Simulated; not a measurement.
# HfNBr in 3 trial structures

HfNBr was placed in 3 structures, taken from a database of computed structures, borrowed from other compounds or built from prototypes, and relaxed with PBEsol and then r2SCAN+rVV10 in a plane-wave code, symmetry kept. Energies are static, from a final single point; gaps are the least over its mesh and special points. Computed values for non-magnetic cells; some structures come from databases, others from prototypes and may be hypothetical.

```
                       start   ends in  volume (Å³/atom)  energy, r2SCAN+rVV10 (meV/atom)  gap, r2SCAN+rVV10 (eV)    shaken (PBEsol)
database cell Pmmn (6 atoms)      Pmmn             21.01                                0                    2.52  returns (6 atoms)
        NaSnP type (No. 186)    P6_3mc             19.48                              288                    3.55  returns (6 atoms)
       NaBeAs type (No. 194)  P6_3/mmc             14.86                             2658                   metal     falls 1993 meV
```
Energies count from the lowest cell; the last column tells what a randomly displaced small cell does when relaxed without symmetry, which tests only the distortions that fit it.

Of the symmetric cells the lowest is the one started from database cell Pmmn (6 atoms), which ends in Pmmn (No. 59), 288 meV an atom below the next (NaSnP type (No. 186)). Other structures, not tried here, could lie lower.

The cells shaken are PBEsol's, whose volumes can differ from those tabled by ten per cent. The falls are PBEsol's, in meV an atom on the shaken cell's own mesh; a cell that falls isn't a minimum, and its place in the table may change once it distorts.

The cells in order of energy (the first three):
- database cell Pmmn (6 atoms): Pmmn, 21.01 Å³ an atom. Around Hf lie 4 N at 2.12–2.13 Å and 2 Br at 2.73 Å; around Br lie 2 Hf at 2.73 Å; around N lie 4 Hf at 2.12–2.13 Å.
- NaSnP type (No. 186): P6_3mc, 19.48 Å³ an atom. Around Hf lie 3 N at 2.07 Å and 3 Br at 2.82 Å; around Br lie 3 Hf at 2.82 Å; around N lie 3 Hf at 2.07 Å.
- NaBeAs type (No. 194): P6_3/mmc, 14.86 Å³ an atom. Around Hf lie 6 Br at 2.83 Å and 6 N at 2.83 Å and 2 Hf at 2.96 Å; around Br lie 3 N at 2.41 Å and 6 Hf at 2.83 Å; around N lie 3 Br at 2.41 Å and 6 Hf at 2.83 Å.

The lowest symmetric cell:
```
CELL_PARAMETERS angstrom
3.55941 0.00000 0.00000
0.00000 4.09798 0.00000
0.00000 0.00000 8.64247
ATOMIC_POSITIONS crystal
Hf 0.50000 0.00000 0.09983
Hf 0.00000 0.50000 0.90017
Br 0.50000 0.50000 0.66062
Br 0.00000 0.00000 0.33938
N 0.50000 0.50000 0.03532
N 0.00000 0.00000 0.96468
```

Spin-orbit coupling is left out, which matters wherever the heavy atoms make up the band edges.

Wall time of the runs with 6 atoms in the input: r2SCAN+rVV10 single point (3 runs), 25 to 51 s each; PBEsol relaxation (6 runs), 25 s to 7.9 min each; r2SCAN+rVV10 relaxation (3 runs), 49 s to 3.6 min each. They ran on 2 threads of Arm Neoverse V1 or Arm Neoverse V2. Launch command: `dft run input.yaml --threads 2 --pin off --max-ram 2211MiB --backend cpu --events-out ev --progress --plain --runs-dir out`. This isn't a like-for-like benchmark. The hosts were shared, so the times are rough. The program was a development build.
